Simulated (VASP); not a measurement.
# CsSnBr₃: restarted molecular dynamics, 2 variants

CsSnBr₃, Pm-3m (no. 221), 10 atoms in the cell. PBE, molecular dynamics; PAW potentials Cs_sv, Sn, Br (PBE set).

| Restart from | Temperature at the end (K) | The same without a restart (K) | Potential energy at the end (eV/atom) | The same without a restart (eV/atom) | Electronic steps in the first step after the restart | Time (s) |
|---|---|---|---|---|---|---|
| CONTCAR with velocities, WAVECAR read | 552.0 | 552.0 | -3.14714 | -3.14714 | 4 | 214 |
| CONTCAR with velocities, no WAVECAR | 552.0 | 552.0 | -3.14714 | -3.14714 | 14 | 209 |

Limits: 180 fs of 10 atoms are too short for converged averages.

## Input of the first row

INCAR.step1:
```
SYSTEM = CsSnBr3
ALGO = Normal
EDIFF = 1E-6
ENCUT = 220
GGA = PE
IBRION = 0
ISIF = 2
ISMEAR = 0
ISYM = 0
KPAR = 2
LASPH = .True.
LCHARG = .False.
LREAL = Auto
LWAVE = .True.
MDALGO = 4
NELM = 60
NELMIN = 4
NHC_NCHAINS = 3
NHC_PERIOD = 30
NSW = 30
POTIM = 3.0
PREC = Normal
RANDOM_SEED = 701564 0 0
SIGMA = 0.05
TEBEG = 600
```

INCAR.step2, as INCAR.step1 but for:
```
- LWAVE = .True.
+ LWAVE = .False.
```

KPOINTS:
```
k-points
0
Monkhorst-Pack
  2 2 1
```

POSCAR.step1:
```
CsSnBr3
1.0
    5.8390056100      0.0000000000      0.0000000000
    0.0000000000      5.8390056100      0.0000000000
    0.0000000000      0.0000000000     11.6780112200
Cs Sn Br
2 2 6
Direct
    0.0000000000      0.0000000000      0.0000000000
    0.0000000000      0.0000000000      0.5000000000
    0.5000000000      0.5000000000      0.2500000000
    0.5000000000      0.5000000000      0.7500000000
    0.0000000000      0.5000000000      0.2500000000
    0.0000000000      0.5000000000      0.7500000000
    0.5000000000      0.5000000000      0.0000000000
    0.5000000000      0.5000000000      0.5000000000
    0.5000000000      0.0000000000      0.2500000000
    0.5000000000      0.0000000000      0.7500000000
```

Commands (each step's output is kept before the next begins):
```
cat potpaw_PBE.64/Cs_sv/POTCAR potpaw_PBE.64/Sn/POTCAR potpaw_PBE.64/Br/POTCAR > POTCAR
cp INCAR.step1 INCAR
cp POSCAR.step1 POSCAR
mpirun -np 2 vasp_std > vasp.out
cp CONTCAR POSCAR
cp INCAR.step2 INCAR
mpirun -np 2 vasp_std > vasp.out
```

Changes of the last row against the first:
```
(step 1)
- LWAVE = True
+ LWAVE = False
```

VASP 6.6.1 took 214 s on 2 cores (AMD EPYC 7R13 (Zen 3)), a shared host.
